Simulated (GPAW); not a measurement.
# InTe (Fm-3m) in GPAW: further runs

Aim: see how the results for InTe move with the level of theory and the settings. Levels: LDA, PBE+D4. Tasks: single point.

Program: GPAW 26.7.0. These are calculated values, not measurements. Logs are shortened: lines on timing, memory, paths and dates and some standing lists are left out, and cuts for length are marked. The log counts tension as positive stress, the text compression.

### Step 1. The crystal as given

Symmetry: Fm-3m, No. 225, cubic system. The conventional cell has a = 6.160 Å, b = 6.160 Å, c = 6.160 Å, α = 90.00°, β = 90.00°, γ = 90.00°. Around Te (site symmetry m-3m) lie 6 In at 3.08 Å. In (site symmetry m-3m) has 6 Te at 3.08 Å as nearest neighbours.

### Step 2. Single point, LDA

File run.py:

```python
from ase.dft.bandgap import bandgap
from ase.io import read, write
from ase.units import GPa
from gpaw import GPAW, PW

atoms = read('POSCAR')

calc = GPAW(mode=PW(600),
            xc='LDA',
            kpts={'size': (8, 8, 8), 'gamma': True},
            occupations={'name': 'methfessel-paxton', 'order': 0, 'width': 0.1},
            nbands=18,
            convergence={'density': 1e-05, 'energy': 1e-05},
            maxiter=150,
            txt='gpaw.txt')
atoms.calc = calc
energy = atoms.get_potential_energy()
forces = atoms.get_forces()
stress = atoms.get_stress()
calc.write('gs.gpw')
write('result.traj', atoms)
print(f'Energy: {energy:.6f} eV')
print('Forces (eV/A):')
print(forces.round(4))
print('Stress (GPa):', (stress / GPa).round(3))
print('Fermi level:', round(calc.get_fermi_level(), 4), 'eV')
print(f'Gap: {bandgap(calc)[0]:.4f} eV, direct: {bandgap(calc, direct=True)[0]:.4f} eV')
```

File POSCAR:

```
InTe
1.0
    0.0000000000      3.0800000000      3.0800000000
    3.0800000000      0.0000000000      3.0800000000
    3.0800000000      3.0800000000      0.0000000000
Te In
1 1
Direct
    0.5000000000      0.5000000000      0.5000000000
    0.0000000000      0.0000000000      0.0000000000
```

Potentials or basis: the program's PAW data sets (release 1.2.1) made for this functional, pw.

On the command line:

```sh
$ OMP_NUM_THREADS=1 python run.py
```

gpaw.txt:

```text
__  _  _
 | _ |_)|_||  |
 |__||  | ||/\| - 26.7.0

Input parameters:
  mode=PW(ecut=600.0),
  convergence={'density': 1e-05, 'energy': 1e-05},
  kpts=MonkhorstPack(size=(8, 8, 8), gamma=True),
  maxiter=150,
  nbands=18,
  occupations=Occupations(name='methfessel-paxton', order=0, width=0.1),
  xc=XC(name='LDA')

Diagonalizing LCAO Hamiltonian
Converting LCAO to pw mode

                Te

       In

Atoms  # Å, Bohr magnetons
|   | symbol |        x |        y |        z |    initial magnetic moments |
|---|--------|----------|----------|----------|-----------------------------|
| 0 |     Te | 3.080000 | 3.080000 | 3.080000 | ( 0.0000,  0.0000,  0.0000) |
| 1 |     In | 0.000000 | 0.000000 | 0.000000 | ( 0.0000,  0.0000,  0.0000) |

Unit cell  # Å
| periodic |        x |        y |        z |  lengths |    angles |
|----------|----------|----------|----------|----------|-----------|
|      yes | 0.000000 | 3.080000 | 3.080000 | 4.355778 | 60.000000 |
|      yes | 3.080000 | 0.000000 | 3.080000 | 4.355778 | 60.000000 |
|      yes | 3.080000 | 3.080000 | 0.000000 | 4.355778 | 60.000000 |

Number of symmetries: 48
Symmetry operations  # r_c * U_cc + t_c -> r_c
|    | kind |            matrix            |
|----|------|------------------------------|
|  0 |  σ   |  1, 0, 0,  1, 0,-1,  1,-1, 0 |
|  1 |  C2  |  1, 0, 0,  1,-1, 0,  1, 0,-1 |
|  2 |  E   |  1, 0, 0,  0, 1, 0,  0, 0, 1 |
|  3 |  σ   |  1, 0, 0,  0, 0, 1,  0, 1, 0 |
|  4 |  C4  |  1, 0,-1,  1, 0, 0,  1,-1, 0 |
|  5 |  S6  |  1, 0,-1,  1,-1, 0,  1, 0, 0 |
|  6 |  σ   |  1, 0,-1,  0, 1,-1,  0, 0,-1 |
|  7 |  C3  |  1, 0,-1,  0, 0,-1,  0, 1,-1 |
|  8 |  S6  |  1,-1, 0,  1, 0, 0,  1, 0,-1 |
|  9 |  C4  |  1,-1, 0,  1, 0,-1,  1, 0, 0 |
| 10 |  C3  |  1,-1, 0,  0,-1, 1,  0,-1, 0 |
| 11 |  σ   |  1,-1, 0,  0,-1, 0,  0,-1, 1 |
| 12 |  σ   |  0, 1, 0,  1, 0, 0,  0, 0, 1 |
| 13 |  C4  |  0, 1, 0,  0, 1,-1, -1, 1, 0 |
| 14 |  C3  |  0, 1, 0,  0, 0, 1,  1, 0, 0 |
| 15 |  S6  |  0, 1, 0, -1, 1, 0,  0, 1,-1 |
| 16 |  C2  |  0, 1,-1,  1, 0,-1,  0, 0,-1 |
| 17 |  σ   |  0, 1,-1,  0, 1, 0, -1, 1, 0 |
| 18 |  S4  |  0, 1,-1,  0, 0,-1,  1, 0,-1 |
| 19 |  C4  |  0, 1,-1, -1, 1, 0,  0, 1, 0 |
| 20 |  C3  |  0, 0, 1,  1, 0, 0,  0, 1, 0 |
| 21 |  σ   |  0, 0, 1,  0, 1, 0,  1, 0, 0 |
| 22 |  S6  |  0, 0, 1,  0,-1, 1, -1, 0, 1 |
| 23 |  C4  |  0, 0, 1, -1, 0, 1,  0,-1, 1 |
| 24 |  S4  |  0, 0,-1,  1, 0,-1,  0, 1,-1 |
| 25 |  C3  |  0, 0,-1,  0, 1,-1,  1, 0,-1 |
| 26 |  C2  |  0, 0,-1,  0,-1, 0, -1, 0, 0 |
| 27 |  S6  |  0, 0,-1, -1, 0, 0,  0,-1, 0 |
| 28 |  S4  |  0,-1, 1,  1,-1, 0,  0,-1, 0 |
| 29 |  C4  |  0,-1, 1,  0, 0, 1, -1, 0, 1 |
| 30 |  C2  |  0,-1, 1,  0,-1, 0,  1,-1, 0 |
| 31 |  σ   |  0,-1, 1, -1, 0, 1,  0, 0, 1 |
| 32 |  C3  |  0,-1, 0,  1,-1, 0,  0,-1, 1 |
| 33 |  S6  |  0,-1, 0,  0, 0,-1, -1, 0, 0 |
| 34 |  S4  |  0,-1, 0,  0,-1, 1,  1,-1, 0 |
| 35 |  C2  |  0,-1, 0, -1, 0, 0,  0, 0,-1 |
| 36 |  C2  | -1, 1, 0,  0, 1, 0,  0, 1,-1 |
| 37 |  S6  | -1, 1, 0,  0, 1,-1,  0, 1, 0 |
| 38 |  S4  | -1, 1, 0, -1, 0, 1, -1, 0, 0 |
| 39 |  C3  | -1, 1, 0, -1, 0, 0, -1, 0, 1 |
| 40 |  S6  | -1, 0, 1,  0, 0, 1,  0,-1, 1 |
| 41 |  C2  | -1, 0, 1,  0,-1, 1,  0, 0, 1 |
| 42 |  C3  | -1, 0, 1, -1, 1, 0, -1, 0, 0 |
| 43 |  S4  | -1, 0, 1, -1, 0, 0, -1, 1, 0 |
| 44 |  C2  | -1, 0, 0,  0, 0,-1,  0,-1, 0 |
| 45 |  i   | -1, 0, 0,  0,-1, 0,  0, 0,-1 |
| 46 |  σ   | -1, 0, 0, -1, 1, 0, -1, 0, 1 |
| 47 |  C2  | -1, 0, 0, -1, 0, 1, -1, 1, 0 |

BZ-sampling:
  Number of BZ points: 512
  Number of IBZ points: 29

  Monkhorst-Pack size: [8, 8, 8]
  Monkhorst-Pack shift: [0.0625, 0.0625, 0.0625]

K-points  # in reciprocal-cell coordinates
|     |                                coordinates |     weight |
|-----|--------------------------------------------|------------|
|   0 | (  0.00000000,   0.00000000,   0.00000000) | 0.00195312 |
|   1 | (  0.12500000,   0.12500000,   0.00000000) | 0.01171875 |
|   2 | (  0.12500000,   0.12500000,   0.12500000) | 0.01562500 |
|   3 | (  0.25000000,   0.12500000,   0.12500000) | 0.02343750 |
|   4 | (  0.25000000,   0.25000000,   0.00000000) | 0.01171875 |
|   5 | (  0.25000000,   0.25000000,   0.12500000) | 0.04687500 |
|   6 | (  0.25000000,   0.25000000,   0.25000000) | 0.01562500 |
|   7 | (  0.37500000,   0.25000000,  -0.37500000) | 0.04687500 |
|   8 | (  0.37500000,   0.25000000,   0.12500000) | 0.04687500 |
|   9 | (  0.37500000,   0.25000000,   0.25000000) | 0.04687500 |
| ... |                                            |            |
|  28 | (  0.50000000,   0.50000000,   0.50000000) | 0.00781250 |

Plane wave coefficients: 1964
Cutoff: 600.0 eV

Spin-components: 1 (collinear spins)
Bands:           18
Projectors:      11
Spin-degeneracy: 2
Datatype:        complex128

Parallelization:
  kpt:    1
  domain: 1
  band:   1

Density:
  Valence electrons: 19.0
  Components: 1
  Grid points: [25 25 25]
  Charge: 0.0  # |e|

Potential:
  Grid points: [25 25 25]

species:
  Te:
    name:    Tellurium
    Z:       52.0
    valence: 6
    core:    46
    charge:  0.0  # [|e|]
    compensation charges:
      type: gauss
      rc: 0.36  # [Å]
      lmax: 2
    cutoffs:
      filter: 2.09  # [Å]
      core: 3.17  # [Å]
    projectors
    | kind |    occ | energy [eV] | rcut [Å] |
    |------|--------|-------------|----------|
    |   5s |  2.000 |     -15.337 |    1.180 |
    |   5p |  4.000 |      -6.113 |    1.196 |
    |    s |        |      11.875 |    1.180 |
    |    p |        |      21.098 |    1.196 |
    |    d |        |       0.000 |    1.238 |

    Using partial waves for Te as LCAO basis

  In:
    name:    Indium
    Z:       49.0
    valence: 13
    core:    36
    charge:  0.0  # [|e|]
    compensation charges:
      type: gauss
      rc: 0.36  # [Å]
      lmax: 2
    cutoffs:
      filter: 2.09  # [Å]
      core: 2.48  # [Å]
    projectors
    | kind |    occ | energy [eV] | rcut [Å] |
    |------|--------|-------------|----------|
    |   5s |  2.000 |      -8.474 |    1.185 |
    |   5p |  1.000 |      -2.700 |    1.244 |
    |   4d | 10.000 |     -18.723 |    1.148 |
    |    s |        |      18.738 |    1.185 |
    |    p |        |      24.512 |    1.244 |
    |    d |        |       8.489 |    1.148 |

    Using partial waves for In as LCAO basis

Reference energy: -344471.786565  # eV

eigensolver:
  PPCG
  Converge bands: occupied
  niter=2

density mixing:
  MSR1-Mixer
  Pratt-step length: 0.05
  Maximum mixing coefficient: 0.75
  Old densities: 10
  SVD Regularization: 0.005
  Good broyden scale: 1.0
  Trust region scale: 1.0
  Backstep threshold: 4.0
  History deletion threshold: 6.0
  Fourier metric: weight=20.0, sigma=0.015

occupation numbers:
  Methfessel-Paxton:
    width: 0.1000  # eV
    order: 0

poisson solver:
  ecut: 4800.0  # eV

xc functional:
  name: None

convergence criteria:
- Maximum integral of absolute [dens]ity change: 1e-05 electrons / valence electron
- Maximum [total energy] change in last 3 cyles: 1e-05 eV / valence electron
- Maximum integral of absolute [eigenst]ate change: 4e-08 eV^2 / valence electron
maximum number of iterations: 150

SCF iterations
|iter     | |      energy | eigst |  dens |
|---------|-|-------------|-------|-------|
|iter:   1| |   -7.950654 | -0.29 |       |
|iter:   2| |   -7.942856 | -2.31 | -1.47 |
|iter:   3| |   -7.895120 | -2.51 | -1.50 |
|iter:   4| |   -7.894712 | -4.27 | -2.07 |
|iter:   5| |   -7.894719 | -4.77 | -2.63 |
|iter:   6| |   -7.894725c| -6.13 | -3.20 |
|iter:   7| |   -7.894725c| -7.66c| -4.21 |
|iter:   8| |   -7.894725c| -7.81c| -4.70 |
|iter:   9| |   -7.894725c| -8.56c| -5.83c|

Converged in 9 steps
Energy contributions relative to reference atoms: (reference = -344471.786565)

Energy contributions:
  Kinetic:          18.239963
  Coulomb:         -17.170525
  Zero:              0.251583
  External:          0.000000
  Xc:               -9.212318
  Entropy:          -0.006855
  Spinorbit:         0.000000
  ----------------------------
  Free energy:      -7.898153
  Extrapolated:     -7.894725

dipole moment: (-20.903974, -20.903974, -20.903974)  # |e|*Ang

Fermi level: 6.393
Eigenvalues  # (at kpt = [0.000, 0.000, 0.000])
| band index |      eig [eV] | occ [0-2] |
|------------|---------------|-----------|
|          0 |        -8.182 |     2.000 |
|        ... |               |           |
|          2 |        -8.153 |     2.000 |
|          3 |        -8.153 |     2.000 |
|          4 |        -8.153 |     2.000 |
|          5 |        -6.319 |     2.000 |
|          6 |         3.944 |     2.000 |
|          7 |         4.714 |     2.000 |
[... 8 lines left out ...]
|         16 |        13.518 |     0.000 |
|         17 |        14.561 |     0.000 |

No gap
No difference between direct/indirect transitions

Forces  # eV/Ang
|        x |        y |       z |
|----------|----------|---------|
|  0.00000 | -0.00000 | 0.00000 |  # Te   0
| -0.00000 |  0.00000 | 0.00000 |  # In   1

Stress tensor  # eV/Ang^3
|         x |         y |         z |
|-----------|-----------|-----------|
|  0.010506 | -0.000000 | -0.000000 |
| -0.000000 |  0.010506 | -0.000000 |
| -0.000000 | -0.000000 |  0.010506 |

# Writing to gs.gpw (mode='')
```

It took 15 s on 1 thread of Arm Neoverse V1, shared host; peak memory 0.17 GiB.

Results:

- Free energy: -7.8982 eV
- Pressure: -1.7 GPa
- Band gap on the k mesh: none (metal or under the smearing width)

### Step 3. Single point, PBE+D4

Changes to run.py since step 2:

```diff
@@ -1,10 +1,13 @@
+from ase.calculators.mixing import SumCalculator
 from ase.dft.bandgap import bandgap
 from ase.io import read, write
-from ase.units import GPa
+from ase.units import Bohr, GPa
+from dftd4.ase import DFTD4
 from gpaw import GPAW, PW
+from gpaw.elf import elf_from_dft_calculation
 
-atoms = read('POSCAR')
+atoms = read('InTe.xyz')
 
 calc = GPAW(mode=PW(600),
-            xc='LDA',
+            xc='PBE',
             kpts={'size': (8, 8, 8), 'gamma': True},
@@ -15,3 +18,3 @@
             txt='gpaw.txt')
-atoms.calc = calc
+atoms.calc = SumCalculator([calc, DFTD4(method='pbe')])
 energy = atoms.get_potential_energy()
@@ -27 +30,6 @@
 print(f'Gap: {bandgap(calc)[0]:.4f} eV, direct: {bandgap(calc, direct=True)[0]:.4f} eV')
+
+# fields on the real-space grid
+write('density.cube', atoms, data=calc.get_pseudo_density() * Bohr**3)
+write('potential.cube', atoms, data=calc.get_electrostatic_potential())
+write('elf.cube', atoms, data=elf_from_dft_calculation(calc).data)
```

File InTe.xyz:

```xyz
2
Lattice="0.0000000000 3.0800000000 3.0800000000 3.0800000000 0.0000000000 3.0800000000 3.0800000000 3.0800000000 0.0000000000" Properties=species:S:1:pos:R:3 pbc="T T T"
Te     3.0800000000      3.0800000000      3.0800000000
In     0.0000000000      0.0000000000      0.0000000000
```

Potentials or basis: GPAW PAW data sets (gpaw-data 1.2.1), pw.

On the command line:

```sh
$ OMP_NUM_THREADS=1 python run.py
```

Wall time 16 s (1 thread of Arm Neoverse V1, shared host); peak memory 0.17 GiB.

It converged, with:

| Quantity | Value |
| --- | --- |
| Free energy | -7.4002 eV |
| Pressure | 0.3 GPa |
| Band gap on the k mesh | none (metal or under the smearing width) |
| Dispersion energy per atom | -0.431 eV |

Levels at points of the mesh, in eV from the Fermi level:
```tsv
k point	band 5	band 6	band 7	band 8	band 9	band 10	band 11	band 12	band 13	band 14
(0.00, 0.00, 0.00)	-14.70	-12.72	-2.31	-1.75	-1.75	-1.75	5.20	5.20	5.20	5.47
(0.50, 0.50, 0.00)	-14.66	-10.91	-5.38	-4.11	-3.40	-3.40	2.68	6.79	6.79	7.99
(0.50, 0.50, 0.50)	-14.67	-11.54	-7.09	-1.49	-1.49	1.02	1.83	1.83	2.03	8.61
```

Caveat: pairwise dispersion overbinds metals, which lowers pressure and volume. Spin-orbit coupling is left out, which matters for the levels of Te.
